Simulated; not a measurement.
**What a change of settings does to a run on GaNi**

The cell is the one relaxed in the Materials Project (mp-1941), not relaxed further here; entries there can be hypothetical. The listed cell was then made from it by scaling, straining or moving an atom.

First run: DFT, PBE, PAW with the program's default frozen-core files, scalar-relativistic.

Command: `dft run input.yaml --threads 1 --pin off --max-ram 2048MiB --backend cpu --events-out ev --progress --plain --runs-dir out` The run took 5 s on 1 thread of Arm Neoverse V1 (shared host).

```yaml
crystal:
  lattice:
    - [2.8193380994, 0.0, 0.0]
    - [0.0, 2.8193380994, 0.0]
    - [0.0, 0.0, 2.8193380994]
  atoms:
    - { symbol: Ga, position: [0.0, 0.0, 0.0] }
    - { symbol: Ni, position: [0.5, 0.5, 0.5] }
kpoints:
  mp_grid: { grid: [14, 14, 14] }
scf:
  occupations: { method: fermi_dirac, width: 0.05 }
hamiltonian:
  xc: pbe
  pseudopotentials: { kind: paw }
output:
  forces: true
  stress: true
  eigenvalues: true
  efg: { contact_densities: true }
```

Result: converged; pressure 20.3 GPa; 6 SCF iterations.

Spin polarisation is left out, and whether a magnetic state lies lower isn't shown here.

The input is then changed:

```diff
@@ -13,5 +13,5 @@
 hamiltonian:
   xc: pbe
-  pseudopotentials: { kind: paw }
+  pseudopotentials: { kind: paw, source: dft }
 output:
   forces: true
@@ -19,3 +19,8 @@
   eigenvalues: true
   efg: { contact_densities: true }
+  write_density: true
+  write_potential: true
+  elf: true
+  volumetric_format: npy
+accuracy: low
```

Problem. Predict the outcome of the changed run.

Solution. It converged; pressure 20.4 GPa; 7 SCF iterations.
